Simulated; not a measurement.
TiRh:

```
Rh Ti
1.0
     2.98800    0.00000    0.00000
     0.00000    2.98800    0.00000
     0.00000    0.00000    3.35000
Rh Ti
1 1
Direct
  0.00000 0.00000 0.00000
  0.50000 0.50000 0.50000
```

- Program: an electronic-structure code
- Task: relaxation of cell and atoms
- Functional: BLYP
- Dispersion: D3(BJ)
- Potentials or basis: built-in PAW
- Cutoff: 420 eV (not typed: the program's choice for these potentials)
- k mesh: 9 × 9 × 8
- Occupations: fermi-dirac, width 0.05 eV
- Spin: no spin polarisation

At the start: volume 14.95 Å³/atom.

Task: How do energy, volume and symmetry change on relaxing?

Result: It ends after 6 steps and the volume is 14.25 Å³/atom (-4.7 %); space group P4/mmm (No. 123, to 0.05 Å).

The path:
```
step  energy change (eV)  largest force (eV/Å)  volume (Å³)
   1              0.0000                0.0000        29.91
   2             -0.0123                0.0000        27.29
   3             -0.0478                0.0000        28.58
   4             -0.0481                0.0000        28.50
   5             -0.0481                0.0000        28.49
   6             -0.0476                0.0000        28.49
```

Final structure:
```yaml
crystal:
  lattice:
    - [2.90901, 0.00000, 0.00000]
    - [0.00000, 2.90901, 0.00000]
    - [0.00000, 0.00000, 3.36708]
  atoms:
    - { symbol: Rh, position: [0.00000, 0.00000, 0.00000] }
    - { symbol: Ti, position: [0.50000, 0.50000, 0.50000] }
```

Caveat: the plane-wave basis is chosen anew once the cell has moved, so the energies of steps on either side of that aren't comparable; pairwise dispersion overbinds metals, which lowers pressure and volume; the PAW data sets come from PBE, with cores solved anew for the run's functional, which leaves a small shift of forces and pressure.

Run time: the BLYP+D3(BJ) cell relaxation behind this (2 atoms in its input) took 17 s of wall time on 2 threads of AMD EPYC (Zen 3), with a peak memory of 0.39 GiB. Command: `dft run input.yaml --threads 2 --pin off --max-ram 5632MiB --backend cpu --events-out ev --progress --plain --runs-dir out`. The host was shared, and the program was a development build.
